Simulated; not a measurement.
All numbers below come from DFT PBE, scalar-relativistic, plane waves, PAW. Cutoff 420 eV, Γ-centred meshes of about 0.25 Å⁻¹ or finer for metals and 0.3 Å⁻¹ for insulators (2π included), Gaussian smearing. No spin polarisation. Cell and atoms relax within the symmetry of the start, first on a coarse mesh.

One candidate of a structure search for NaAg2 was built on the sites of a database cell of ZnPd2 (P4/mmm), with a guessed size:

```cif
data_structure
_symmetry_space_group_name_H-M 'P4/mmm'
_symmetry_Int_Tables_number 123
_cell_length_a 3.2190
_cell_length_b 3.2190
_cell_length_c 11.4632
_cell_angle_alpha 90.000
_cell_angle_beta 90.000
_cell_angle_gamma 90.000
_cell_volume 118.78
loop_
_atom_site_label
_atom_site_type_symbol
_atom_site_symmetry_multiplicity
_atom_site_Wyckoff_symbol
_atom_site_fract_x
_atom_site_fract_y
_atom_site_fract_z
_atom_site_occupancy
Na1 Na 2 h 0.50000 0.50000 0.33637 1
Ag1 Ag 2 g 0.00000 0.00000 0.81518 1
Ag2 Ag 1 b 0.00000 0.00000 0.50000 1
Ag3 Ag 1 c 0.50000 0.50000 0.00000 1
```

Question: What does it relax into?

Answer: It goes from P4/mmm at 19.8 Å³/atom to P4/mmm at 20.5 Å³/atom. Conventional cell: a = 3.078 Å, c = 13.002 Å. Na is surrounded by 4 Na at 3.08 Å and 8 Ag at 3.17 Å; around Ag on a site of symmetry 4mm lie 4 Ag at 2.89 Å, 4 Ag at 3.08 Å and 4 Na at 3.17 Å; around Ag on a site of symmetry 4/mmm lie 4 Ag at 3.08 Å and 8 Na at 3.17 Å; Ag on a second site of symmetry 4/mmm is surrounded by 8 Ag at 2.89 Å and 4 Ag at 3.08 Å.

```yaml
crystal:
  lattice:
    - [3.07839, 0.00000, 0.00000]
    - [0.00000, 3.07839, 0.00000]
    - [0.00000, 0.00000, 13.00233]
  atoms:
    - { symbol: Na, position: [0.50000, 0.50000, 0.32315] }
    - { symbol: Na, position: [0.50000, 0.50000, 0.67685] }
    - { symbol: Ag, position: [0.00000, 0.00000, 0.85387] }
    - { symbol: Ag, position: [0.00000, 0.00000, 0.14613] }
    - { symbol: Ag, position: [0.00000, 0.00000, 0.50000] }
    - { symbol: Ag, position: [0.50000, 0.50000, 0.00000] }
```

Question: How far does this end lie above the lowest NaAg2 cell of the search, and what is that cell?

Answer: It lies 121 meV/atom above the lowest cell, into which a cell as deposited in COD also relaxes. That cell is of the cubic Laves (C15) type. Space group Fd-3m (No. 227), cubic, a = 8.021 Å. Around Na lie 12 Ag at 3.33 Å and 4 Na at 3.47 Å; Ag has 6 Ag at 2.84 Å and 6 Na at 3.33 Å. Counting all near atoms (those within 1.25 times the shortest distance at each site; a plus sign parts nearer from farther groups), the guess's end has Na 12, Ag 12 and the lowest cell has Na 16, Ag 6+6. The lowest cell has 21.5 Å³/atom and no gap on its mesh; the guess's end has none either.

The guess's end is held by its symmetry and can be a saddle point. Forms with larger cells weren't tried and may lie lower. Some candidate types were left out of the draw beforehand, so a known form may be missing.

Run times: 5 of the runs behind this (PBE cell relaxation; inputs of 6 atoms) took 56 s to 3.4 min of wall time each (median 79 s), on one thread of Arm Neoverse N1. Launch command: `dft run input.yaml --threads 1 --pin off --max-ram 2560MiB --backend cpu --events-out ev --progress --plain --runs-dir out`. The hosts were shared, and the program was a development build.
